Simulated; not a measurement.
Crystal: NbIr.

```xyz
2
Lattice="2.8503 0.0000 0.0000 0.0000 2.8503 0.0000 0.0000 0.0000 3.8610" Properties=species:S:1:pos:R:3 pbc="T T T"
Ir    0.0000    0.0000    0.0000
Nb    1.4252    1.4252    1.9305
```

```yaml
Program: an electronic-structure code
Task: relaxation of cell and atoms
Functional: PBE
Potentials_or_basis: built-in PAW
Cutoff: "420 eV (not typed: the program's choice for these potentials)"
k_mesh: 9 × 9 × 7
Occupations: fermi-dirac, width 0.05 eV
Spin: no spin polarisation
```

At the start: volume 15.68 Å³/atom.

Task: Where does the relaxation end?

Result: It ends after 5 steps and the volume is 16.04 Å³/atom (+2.3 %); space group P4/mmm (No. 123, to 0.05 Å).

Step by step:
```csv
step,energy change (eV),largest force (eV/Å),volume (Å³)
1,0.0000,0.0000,31.37
2,-0.0143,0.0000,32.15
3,-0.0145,0.0000,32.09
4,-0.0145,0.0000,32.08
5,-0.0148,0.0000,32.08
```

Final structure:
```cif
data_structure
_symmetry_space_group_name_H-M 'P 1'
_symmetry_Int_Tables_number 1
_cell_length_a 2.8647
_cell_length_b 2.8647
_cell_length_c 3.9096
_cell_angle_alpha 90.000
_cell_angle_beta 90.000
_cell_angle_gamma 90.000
_cell_volume 32.08
loop_
_atom_site_label
_atom_site_type_symbol
_atom_site_fract_x
_atom_site_fract_y
_atom_site_fract_z
_atom_site_occupancy
Ir1 Ir 0.00000 0.00000 0.00000 1
Nb1 Nb 0.50000 0.50000 0.50000 1
```

Caveat: the plane-wave basis is chosen anew once the cell has moved, so the energies of steps on either side of that aren't comparable.

The PBE cell relaxation behind this (2 atoms in its input) took 5.3 s on 2 threads of Arm Neoverse V2, with a peak memory of 0.33 GiB. Launch command: `dft run input.yaml --threads 2 --pin off --max-ram 5632MiB --backend cpu --events-out ev --progress --plain --runs-dir out`. The host was shared, and the program was a development build.
